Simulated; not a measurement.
All cells below were computed with PBE (plane-wave PAW, no spin polarisation, atoms fixed as given).

Problem. Rank them by pressure, from most stretched to most compressed.
A.
SrN (420 eV, 7×7×4 mesh on the cell that ran, as a rule the primitive one, fermi-dirac 0.1 eV)
Space group C2/m (No. 12). a = 13.621 Å, b = 3.855 Å, c = 6.803 Å, α = 90.00°, β = 94.71°, γ = 90.00°
| atom | site | symmetry | x | y | z |
| --- | --- | --- | --- | --- | --- |
| N | 4i | m | 0.5221 | 0.5000 | 0.0833 |
| Sr | 4i | m | 0.8559 | 0.5000 | 0.0920 |
| N | 4i | m | 0.7441 | 0.5000 | 0.7486 |
| Sr | 4i | m | 0.6540 | 0.5000 | 0.3926 |
B.
BaMg2Sb2 (420 eV, 6×6×3 mesh on the cell that ran, as a rule the primitive one, fermi-dirac 0.1 eV)
```cif
data_structure
_symmetry_space_group_name_H-M 'P-3m1'
_symmetry_Int_Tables_number 164
_cell_length_a 4.8371
_cell_length_b 4.8371
_cell_length_c 8.2140
_cell_angle_alpha 90.000
_cell_angle_beta 90.000
_cell_angle_gamma 120.000
_cell_volume 166.44
loop_
_atom_site_label
_atom_site_type_symbol
_atom_site_symmetry_multiplicity
_atom_site_Wyckoff_symbol
_atom_site_fract_x
_atom_site_fract_y
_atom_site_fract_z
_atom_site_occupancy
Mg1 Mg 2 d 0.66667 0.33333 0.62470 1
Sb1 Sb 2 d 0.66667 0.33333 0.26800 1
Ba1 Ba 1 a 0.00000 0.00000 0.00000 1
```
C.
ZrGeSe (420 eV, 7×7×3 mesh on the cell that ran, as a rule the primitive one, gaussian 0.0188 eV)
```
Ge Zr Se
1.0
     3.69150    0.00000    0.00000
     0.00000    3.69150    0.00000
     0.00000    0.00000    8.24334
Ge Zr Se
2 2 2
Cartesian
  0.0000 0.0000 0.0000
  1.8457 1.8457 0.0000
  0.0000 1.8457 2.2092
  1.8457 0.0000 6.0341
  0.0000 1.8457 5.0944
  1.8457 0.0000 3.1490
```

Solution. A (-1.6 GPa), B (-0.4 GPa), C (4.2 GPa).

Origins: SrN, a database entry at a rescaled volume; BaMg2Sb2, a database entry at a rescaled volume; ZrGeSe, a database entry at a rescaled volume. Caveats for one or more cells: many states at the Fermi level without spin polarisation, so a magnetic state may lie lower.

Time and hardware: 3 timed runs behind this (inputs of 5 to 8 atoms) needed 56 s to 2.4 min of wall time each, on one thread (processor not recorded). The program was a development build.
